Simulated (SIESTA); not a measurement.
ErSi2:

```xyz
6
Lattice="-1.9376 1.9376 7.4620 1.9376 -1.9376 7.4620 1.9376 1.9376 -7.4620" Properties=species:S:1:pos:R:3 pbc="T T T"
Er    0.0000    0.0000    0.0000
Er    0.0000    1.9376    3.7310
Si    0.0000    0.0000    6.2535
Si    1.9376    0.0000    4.9394
Si    0.0000    0.0000    8.6704
Si    1.9376    0.0000    2.5226
```

The cell comes from a database or a generator and needn't be the stable form of this composition.

- Program: SIESTA 5.4.2
- Task: single point
- Functional: PBEsol
- Potentials or basis: PseudoDojo 0.4 standard with PseudoDojo 3+ lanthanides (4f in the core) (PBE and PBEsol files)
- Basis: DZP (energy shift 0.003 Ry; two zetas on semicore shells)
- Grid cutoff: 800 Ry
- Energy shift: 0.003 Ry
- k mesh: 10 × 10 × 10
- Occupations: fermi-dirac, width 0.05 eV
- Spin: collinear spin, ferromagnetic start
- Starting moments: [3.0, 3.0, 0.0, 0.0, 0.0, 0.0] μB

On this cell: pressure -1.7 GPa; largest force 0.134 eV/Å; net moment 0.00 μB per cell; band gap on the k mesh none (metal or under the smearing width).

The same run follows on a disturbed copy (atoms moved at random, drawn with an rms of 0.05 Å):

```xyz
6
Lattice="-1.9376 1.9376 7.4620 1.9376 -1.9376 7.4620 1.9376 1.9376 -7.4620" Properties=species:S:1:pos:R:3 pbc="T T T"
Er   -0.0100   -0.0036    0.0016
Er    0.0431    1.9464    3.7268
Si   -0.0520    0.0828    6.2707
Si    1.9693    0.0272    4.9185
Si    0.0244    0.0047    8.7083
Si    1.9084    0.0030    2.5359
```

What changes?

The energy (extrapolated to zero smearing) moves by +10.6 meV/atom; pressure -1.5 GPa; largest force 0.899 eV/Å; net moment 0.00 μB per cell; band gap on the k mesh none (metal or under the smearing width).

Forces on the atoms (eV/Å):
```
Er  -0.046  0.329  0.058
Er  -0.273  0.106  0.043
Si   0.829 -0.317  0.143
Si  -0.669 -0.107  0.107
Si  -0.049 -0.041 -0.365
Si   0.208  0.031  0.015
```

Stress tensor (GPa, compression positive):
```
-2.10 -0.03  0.90
-0.03 -1.08  0.13
 0.90  0.13 -1.22
```

Caveats: the magnetic or orbital state may not be the lowest; the potentials were made for another functional, which shifts forces and pressure; short orbitals over semicore shells can move pressures by several GPa; spin-orbit coupling is left out, which moves the levels of the heavy elements; the 4f electrons are frozen in the core as for a trivalent ion, so they carry no moment and show no levels; the basis of atomic orbitals isn't converged, which shifts pressures, moduli and gaps.

Cost: of two timed runs behind this (PBEsol single point; inputs of 6 atoms), the shorter took 11 min of wall time and the longer 13 min, on one thread of Arm Neoverse V2. Launch command of the longer: `siesta ErSi2.fdf > ErSi2.out 2>&1`. The hosts were shared, so the times are rough.
